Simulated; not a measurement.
## InP: random displacements

Level of theory: DFT PBE, scalar-relativistic, plane waves, PAW. The runs took a 420 eV cutoff, a Γ-centred 6×6×6 mesh and Gaussian smearing (0.05 eV). No spin polarisation. Energies are free energies at this smearing, counted from the undisturbed cell; pressure is positive in compression.

The undisturbed cell (relaxed at this level):

```yaml
crystal:
  lattice:
    - [5.96007, 0.00000, 0.00000]
    - [0.00000, -5.96007, 0.00000]
    - [0.00000, 0.00000, -5.96007]
  atoms:
    - { symbol: In, position: [0.00000, 0.50000, 0.50000] }
    - { symbol: In, position: [0.50000, 0.00000, 0.50000] }
    - { symbol: In, position: [0.50000, 0.50000, 0.00000] }
    - { symbol: In, position: [0.00000, 0.00000, 0.00000] }
    - { symbol: P, position: [0.75000, 0.75000, 0.75000] }
    - { symbol: P, position: [0.25000, 0.25000, 0.75000] }
    - { symbol: P, position: [0.25000, 0.75000, 0.25000] }
    - { symbol: P, position: [0.75000, 0.25000, 0.25000] }
```

The atoms are displaced (Å, in the unstrained cell):

```tsv
atom	ux	uy	uz
In1	-0.056	-0.012	-0.034
In2	-0.022	0.058	0.028
In3	0.101	-0.044	0.057
In4	-0.023	0.061	0.045
P5	0.027	-0.074	0.008
P6	-0.080	-0.057	-0.086
P7	0.021	0.022	-0.065
P8	0.031	0.046	0.048
```

Strain (Voigt, engineering shear): (-0.0400, 0.0436, 0.0650, 0.0768, -0.0393, 0.0032).

Task: What are the energy change, the stress and the forces?

Result: ΔE = 93.1 meV/atom; stress (xx, yy, zz, yz, xz, xy; compression positive) (-0.69, -3.15, -4.27, -3.19, 1.78, -0.97) GPa; gap on the mesh 0.21 eV.
| atom | Fx (eV/Å) | Fy | Fz |
| --- | --- | --- | --- |
| In1 | -0.08 | 0.48 | 0.11 |
| In2 | -0.48 | -0.67 | -0.15 |
| In3 | -0.81 | 0.59 | -0.70 |
| In4 | 0.11 | -0.01 | -0.75 |
| P5 | 0.21 | 0.05 | 0.37 |
| P6 | 0.87 | 0.00 | 0.67 |
| P7 | 0.14 | -0.09 | 0.69 |
| P8 | 0.05 | -0.36 | -0.23 |

Cost: 1 run of about 1.3 core-minutes, on Intel Xeon Processor @ 2.70GHz (shared hosts).